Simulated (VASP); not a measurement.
# TiH (P4_2/mmc) in VASP: equation of state

How stiff is TiH in PBE, and what volume does it want? The cell is scaled to several volumes.

Program: VASP 6.6.1. These are calculated values, not measurements. Logs are shortened: lines on timing, memory, paths and dates and some standing lists are left out, and cuts for length are marked.

### 1 The structure

The structure is tetragonal, space group P4_2/mmc (No. 131). The conventional cell has a = 2.947 Å, b = 2.947 Å, c = 4.568 Å, α = 90.00°, β = 90.00°, γ = 90.00°. Around Ti (site symmetry mmm) lie 4 H at 1.86 Å. H (site symmetry -4m2) has 4 Ti at 1.86 Å as nearest neighbours.

The cell comes from a database or a generator and needn't be the stable form of this composition.

### 2 Equation of state, PBE, 9.33 Å³/atom (volume scaled by 0.94)

Contents of INCAR:

```
ALGO = Normal
EDIFF = 1E-7
ENCUT = 520
GGA = PE
ISIF = 2
ISMEAR = -1
LASPH = True
LCHARG = False
LREAL = False
LWAVE = False
NBANDS = 21
NELM = 80
PREC = Accurate
SIGMA = 0.05
```

Contents of KPOINTS:

```
k-points
0
Gamma
  9 9 6
```

Contents of POSCAR:

```
TiH
1.0
    2.8873230559      0.0000000000      0.0000000000
    0.0000000000      2.8873230559      0.0000000000
    0.0000000000      0.0000000000      4.4748869569
Ti H
2 2
Direct
    0.0000000000      0.5000000000      0.0000000000
    0.5000000000      0.0000000000      0.5000000000
    0.0000000000      0.0000000000      0.7500000000
    0.0000000000      0.0000000000      0.2500000000
```

Potentials or basis: VASP PAW PBE potentials, release 64 (Ti_sv, H).

On the command line:

```
cat potpaw_PBE.64/Ti_sv/POTCAR potpaw_PBE.64/H/POTCAR > POTCAR
mpirun -np 1 vasp_std > vasp.out
```

OUTCAR:

```text
EDIFF = 1E-7
   ENCUT = 520
   GGA = PE
   ISIF = 2
   ISMEAR = -1
   LASPH = True
   LREAL = False
   NELM = 80
   PREC = Accurate

 ion  position               nearest neighbor table
   1  0.000  0.500  0.000-   3 1.83   4 1.83   3 1.83   4 1.83
   2  0.500  0.000  0.500-   3 1.83   4 1.83   3 1.83   4 1.83
   3  0.000  0.000  0.750-   1 1.83   2 1.83   1 1.83   2 1.83
   4  0.000  0.000  0.250-   1 1.83   2 1.83   1 1.83   2 1.83

  LATTYP: Found a simple tetragonal cell.
 ALAT       =     2.8873230559
 C/A-ratio  =     1.5498393738

  Lattice vectors:

 A1 = (   2.8873230559,   0.0000000000,   0.0000000000)
 A2 = (   0.0000000000,   2.8873230559,   0.0000000000)
 A3 = (   0.0000000000,   0.0000000000,   4.4748869569)

Analysis of symmetry for initial positions (statically):
=====================================================================
 Subroutine PRICEL returns:
 Original cell was already a primitive cell.

 Routine SETGRP: Setting up the symmetry group for a
 simple tetragonal supercell.

 Subroutine GETGRP returns: Found 16 space group operations
 (whereof  8 operations were pure point group operations)
 out of a pool of 16 trial point group operations.

The static configuration has the point symmetry D_2h.
 The point group associated with its full space group is D_4h.

Analysis of symmetry for dynamics (positions and initial velocities):
=====================================================================
 Subroutine PRICEL returns:
 Original cell was already a primitive cell.

 Routine SETGRP: Setting up the symmetry group for a
 simple tetragonal supercell.

 Subroutine GETGRP returns: Found 16 space group operations
 (whereof  8 operations were pure point group operations)
 out of a pool of 16 trial point group operations.

The dynamic configuration has the point symmetry D_2h.
 The point group associated with its full space group is D_4h.

 Subroutine INISYM returns: Found 16 space group operations
 (whereof  8 operations are pure point group operations),
 and found     1 'primitive' translations

----------------------------------------------------------------------------------------

                                     Primitive cell

  volume of cell :      37.3055

  direct lattice vectors                    reciprocal lattice vectors
     2.887323056  0.000000000  0.000000000     0.346341570  0.000000000  0.000000000
     0.000000000  2.887323056  0.000000000     0.000000000  0.346341570  0.000000000
     0.000000000  0.000000000  4.474886957     0.000000000  0.000000000  0.223469332

  length of vectors
     2.887323056  2.887323056  4.474886957     0.346341570  0.346341570  0.223469332

  position of ions in fractional coordinates (direct lattice)
     0.000000000  0.500000000  0.000000000
     0.500000000  0.000000000  0.500000000
     0.000000000  0.000000000  0.750000000
     0.000000000  0.000000000  0.250000000

  ion indices of the primitive-cell ions
   primitive index   ion index
                 1           1
                 2           2
                 3           3
                 4           4

----------------------------------------------------------------------------------------

 KPOINTS: k-points

Automatic generation of k-mesh.
 Grid dimensions read from file:
 generate k-points for:    9    9    6

 Generating k-lattice:

  Cartesian coordinates                     Fractional coordinates (reciprocal lattice)
     0.038482397  0.000000000  0.000000000     0.111111111  0.000000000  0.000000000
     0.000000000  0.038482397  0.000000000     0.000000000  0.111111111  0.000000000
     0.000000000  0.000000000  0.037244889     0.000000000  0.000000000  0.166666667

  Length of vectors
     0.038482397  0.038482397  0.037244889

  Shift w.r.t. Gamma in fractional coordinates (k-lattice)
     0.000000000  0.000000000  0.000000000

 Subroutine IBZKPT returns following result:
 ===========================================

 Found     60 irreducible k-points:

 Following reciprocal coordinates:
            Coordinates               Weight
  0.000000  0.000000  0.000000      1.000000
  0.111111  0.000000  0.000000      4.000000
  0.222222  0.000000  0.000000      4.000000
  0.333333  0.000000  0.000000      4.000000
  0.444444  0.000000  0.000000      4.000000
  0.111111  0.111111  0.000000      4.000000
[... 42 lines left out ...]
  0.333333  0.000000  0.500000      4.000000
  0.444444  0.000000  0.500000      4.000000
 [... further k-points ...]
   k-points           NKPTS =     60   k-points in BZ     NKDIM =     60   number of bands    NBANDS=     21
   number of dos      NEDOS =    301   number of ions     NIONS =      4
   total plane-waves  NPLWV =  20736
   dimension x,y,z NGX =    24 NGY =   24 NGZ =   36
   dimension x,y,z NGXF=    48 NGYF=   48 NGZF=   72
   ions per type =               2   2
   NGX,Y,Z   is equivalent  to a cutoff of  13.82, 13.82, 13.37 a.u.
   NGXF,Y,Z  is equivalent  to a cutoff of  27.64, 27.64, 26.75 a.u.
 SYSTEM =  unknown system
   PREC   = accura    normal or accurate (medium, high low for compatibility)
   ISTART =      0    job   : 0-new  1-cont  2-samecut
   ICHARG =      2    charge: 1-file 2-atom 10-const
   ISPIN  =      1    spin polarized calculation?
   LNONCOLLINEAR =      F non collinear calculations
   LSORBIT =      F    spin-orbit coupling
   LASPH  =      T    aspherical Exc in radial PAW
   ENCUT  =  520.0 eV  38.22 Ry    6.18 a.u.   5.37  5.37  8.32*2*pi/ulx,y,z
   NELM   =     80;   NELMIN=  2; NELMDL= -5     # of ELM steps
   EDIFF  = 0.1E-06   stopping-criterion for ELM
   LREAL  =      F    real-space projection
   EDIFFG = 0.1E-05   stopping-criterion for IOM
   NSW    =      0    number of steps for IOM
   IBRION =     -1    ionic relax: 0-MD 1-quasi-New 2-CG
   NFREE  =      0    steps in history (QN), initial steepest desc. (CG)
   ISIF   =      2    stress and relaxation
   ISYM   =      2    0-nonsym 1-usesym 2-fastsym
   POTIM  = 0.5000    time-step for ionic-motion
   TEBEG  =    0.0;   TEEND  =   0.0 temperature during run
   PSTRESS=    0.0 pullay stress
   NELECT =      26.0000    total number of electrons
   NUPDOWN=      -1.0000    fix difference up-down
   EMIN   =  10.00;   EMAX   =-10.00  energy-range for DOS
   EFERMI =   0.00;   METHOD = LEGACY
   ISMEAR =    -1;   SIGMA  =   0.05  broadening in eV -4-tet -1-fermi 0-gaus
   EFERMI_NEDOS =   21; number of points for ismear=-14 and -15
   IALGO  =     38    algorithm
   IMIX   =      4    mixing-type and parameters
     AMIX     =   0.40;   BMIX     =  1.00
     AMIX_MAG =   1.60;   BMIX_MAG =  1.00
  volume/ion in A,a.u.               =       9.33        62.94
  Fermi-wavevector in a.u.,A,eV,Ry     =   1.451471  2.742882 28.664316  2.106768
  Thomas-Fermi vector in A             =   2.568964
   LORBIT       =      0    0 simple, 1 ext, 2 COOP (PROOUT), +10 PAW based schemes
   GGA     = PE    functional components
   LHFCALC =     F    Hartree Fock is set to
   AEXX    =    0.0000 exact exchange contribution
   IVDW    =     0    specifies the selected vdW correction
   LEPSILON=     F    determine dielectric tensor
   LRPA    =     F    only Hartree local field effects (RPA)
 non-spin polarized calculation
  energy-cutoff  :      520.00
  volume of cell :       37.31
 maximum number of plane-waves:      1025
 NGX is ok and might be reduce to    24
   NGX = 11   NGY = 11   NGZ = 17

 number of electron      26.0000004 magnetization

 Free energy of the ion-electron system (eV)
  ---------------------------------------------------
  ext. energy  EPLUGINS =         0.00000000
  ---------------------------------------------------
  free energy    TOTEN  =       -23.83922675 eV

  energy without entropy =      -23.81870623  energy(sigma->0) =      -23.82896649

 E-fermi :   8.1832     XC(G=0): -11.7339

 val. band max:        8.1793014569   @ k =   0.2222   0.0000   0.5000
 cond. band min:       8.1880886948   @ k =   0.4444   0.0000   0.0000
 fundamental gap:      0.0087872379
 Fermi energy:         8.1831999256

 k-point     1 :       0.0000    0.0000    0.0000
  band No.  band energies     occupation
      1     -48.6467      2.00000
      2     -48.5384      2.00000
      3     -25.1457      2.00000
      4     -24.7441      2.00000
      5     -24.7441      2.00000
      6     -24.6003      2.00000
[... 13 lines left out ...]
     20      11.5332      0.00000
     21      16.4928      0.00000

 k-point     2 :       0.1111    0.0000    0.0000
  band No.  band energies     occupation
      1     -48.6381      2.00000
      2     -48.5362      2.00000
      3     -25.1233      2.00000
      4     -24.7926      2.00000
      5     -24.7366      2.00000
      6     -24.6187      2.00000
[... 13 lines left out ...]
     20      11.7347      0.00000
     21      16.4276      0.00000

 k-point     3 :       0.2222    0.0000    0.0000
  band No.  band energies     occupation
      1     -48.6149      2.00000
      2     -48.5316      2.00000
      3     -25.0606      2.00000
      4     -24.9151      2.00000
      5     -24.7443      2.00000
      6     -24.7168      2.00000
[... 13 lines left out ...]
     20      12.4546      0.00000
     21      15.2090      0.00000
[... 841 lines left out ...]
 k-point    39 :       0.4444    0.1111    0.3333
  band No.  band energies     occupation
      1     -48.5470      2.00000
      2     -48.5364      2.00000
      3     -25.2227      2.00000
      4     -25.0564      2.00000
      5     -24.7590      2.00000
      6     -24.7170      2.00000
[... 13 lines left out ...]
     20      12.0261      0.00000
     21      14.6045      0.00000

 k-point    40 :       0.2222    0.2222    0.3333
  band No.  band energies     occupation
      1     -48.5702      2.00000
      2     -48.5382      2.00000
      3     -25.0047      2.00000
      4     -24.9628      2.00000
      5     -24.8241      2.00000
      6     -24.7793      2.00000
[... 13 lines left out ...]
     20      12.2930      0.00000
     21      16.0335      0.00000

 [... further k-points ...]

------------------------ aborting loop because EDIFF is reached ----------------------------------------

  FORCE on cell =-STRESS in cart. coord.  units (eV):
  Direction    XX          YY          ZZ          XY          YZ          ZX
  --------------------------------------------------------------------------------------
  -------------------------------------------------------------------------------------
  Total        2.2089876      2.2089876      2.6953225      0.0000000      0.0000000      0.0000000
  in kB       94.8704650     94.8704650    115.7573293      0.0000000      0.0000000      0.0000000
  external PRESSURE =     101.8327531 kB  Pullay stress =       0.0000000 kB

 VOLUME and BASIS-vectors are now :
 -----------------------------------------------------------------------------
  energy-cutoff  :      520.00
  volume of cell :       37.31
      direct lattice vectors                 reciprocal lattice vectors
     2.887323056  0.000000000  0.000000000     0.346341570  0.000000000  0.000000000
     0.000000000  2.887323056  0.000000000     0.000000000  0.346341570  0.000000000
     0.000000000  0.000000000  4.474886957     0.000000000  0.000000000  0.223469332

 POSITION                                       TOTAL-FORCE (eV/Angst)
 -----------------------------------------------------------------------------------
      0.00000      1.44366      0.00000         0.000000     -0.000000      0.000000
      1.44366      0.00000      2.23744         0.000000     -0.000000      0.000000
      0.00000      0.00000      3.35617         0.000000      0.000000     -0.000000
      0.00000      0.00000      1.11872        -0.000000     -0.000000     -0.000000
 -----------------------------------------------------------------------------------
    total drift:                                0.000000      0.000000     -0.000000

  FREE ENERGIE OF THE ION-ELECTRON SYSTEM (eV)
  ---------------------------------------------------
  free  energy   TOTEN  =       -23.8392267452 eV

  energy  without entropy=      -23.8187062306  energy(sigma->0) =      -23.82896649
```

Wall time 23 s (1 thread of Intel Xeon 6975P-C (Granite Rapids), shared host); peak memory 0.16 GiB.

What came out:

| Quantity | Value |
| --- | --- |
| Free energy | -23.8392 eV |
| Pressure | 10.2 GPa |
| Band gap on the k mesh | none (metal or under the smearing width) |

### 3 Equation of state, PBE, 9.52 Å³/atom (volume scaled by 0.96)

Contents of INCAR:

```
PREC     = Accurate       # precision mode
ENCUT    = 520            # plane-wave cutoff, eV
EDIFF    = 1E-7           # SCF threshold, eV
ISMEAR   = -1             # smearing method
SIGMA    = 0.05           # smearing width, eV
LREAL    = False          # projectors in reciprocal space
LASPH    = True           # aspherical terms in the spheres
NELM     = 80             # most SCF steps
ALGO     = Normal         # electronic algorithm
ISIF     = 2              # what is computed and relaxed
LWAVE    = False          # write WAVECAR
LCHARG   = False          # write CHGCAR
GGA      = PE             # functional
NBANDS   = 21             # bands
```

Contents of KPOINTS:

```
regular mesh
0
Gamma
  9 9 6
```

Contents of POSCAR:

```
TiH
1.0
    2.9076569868      0.0000000000      0.0000000000
    0.0000000000      2.9076569868      0.0000000000
    0.0000000000      0.0000000000      4.5064012836
Ti H
2 2
Direct
    0.0000000000      0.5000000000      0.0000000000
    0.5000000000      0.0000000000      0.5000000000
    0.0000000000      0.0000000000      0.7500000000
    0.0000000000      0.0000000000      0.2500000000
```

Potentials or basis: VASP PAW PBE potentials, release 64 (Ti_sv, H).

On the command line:

```
cat potpaw_PBE.64/Ti_sv/POTCAR potpaw_PBE.64/H/POTCAR > POTCAR
mpirun -np 1 vasp_std > vasp.out
```

Wall time 22 s (1 thread of Intel Xeon 6975P-C (Granite Rapids), shared host); peak memory 0.16 GiB.

It converged, with:

- Free energy: -23.8820 eV
- Pressure: 6.8 GPa
- Band gap on the k mesh: none (metal or under the smearing width)

### 4 Equation of state, PBE, 9.72 Å³/atom (volume scaled by 0.98)

Contents of INCAR:

```
  PREC = Accurate
  ENCUT = 520
  EDIFF = 1E-7
  ISMEAR = -1
  SIGMA = 0.05
  LREAL = False
  LASPH = True
  NELM = 100
  ALGO = Normal
  ISIF = 2
  LWAVE = False
  LCHARG = False
  GGA = PE
  NBANDS = 21
```

Contents of KPOINTS:

```
Automatic mesh
0
Gamma
  9 9 6
```

Contents of POSCAR:

```
TiH
1.0
    2.9277104273      0.0000000000      0.0000000000
    0.0000000000      2.9277104273      0.0000000000
    0.0000000000      0.0000000000      4.5374808953
Ti H
2 2
Direct
    0.0000000000      0.5000000000      0.0000000000
    0.5000000000      0.0000000000      0.5000000000
    0.0000000000      0.0000000000      0.7500000000
    0.0000000000      0.0000000000      0.2500000000
```

On the command line:

```
cat potpaw_PBE.64/Ti_sv/POTCAR potpaw_PBE.64/H/POTCAR > POTCAR
mpirun -np 1 vasp_std > vasp.out
```

Wall time 24 s (1 thread of Intel Xeon 6975P-C (Granite Rapids), shared host); peak memory 0.17 GiB.

It converged, with:

```
Free energy            : -23.9090 eV
Pressure               : 3.8 GPa
Band gap on the k mesh : none (metal or under the smearing width)
```

### 5 Equation of state, PBE, 10.12 Å³/atom (volume scaled by 1.02)

Contents of INCAR:

```
SYSTEM = TiH
ALGO = Normal ; EDIFF = 1E-7
ENCUT = 520 ; GGA = PE
ISIF = 2 ; ISMEAR = -1
LASPH = .True. ; LCHARG = .False.
LREAL = .False. ; LWAVE = .False.
NBANDS = 21 ; NELM = 60
PREC = Accurate ; SIGMA = 0.05
```

Contents of KPOINTS:

```
k-points
0
Gamma
  9 9 6
  0 0 0
```

Contents of POSCAR:

```
TiH
1.0
    2.9670132437      0.0000000000      0.0000000000
    0.0000000000      2.9670132437      0.0000000000
    0.0000000000      0.0000000000      4.5983939476
Ti H
2 2
Direct
    0.0000000000      0.5000000000      0.0000000000
    0.5000000000      0.0000000000      0.5000000000
    0.0000000000      0.0000000000      0.7500000000
    0.0000000000      0.0000000000      0.2500000000
```

On the command line:

```
cat potpaw_PBE.64/Ti_sv/POTCAR potpaw_PBE.64/H/POTCAR > POTCAR
mpirun -np 1 vasp_std > vasp.out
```

Wall time 31 s (1 thread of Intel Xeon 6975P-C (Granite Rapids), shared host); peak memory 0.17 GiB.

It converged, with:

```
Free energy            : -23.9211 eV
Pressure               : -1.5 GPa
Band gap on the k mesh : none (metal or under the smearing width)
```

(Part 1 of 2 ends here.)
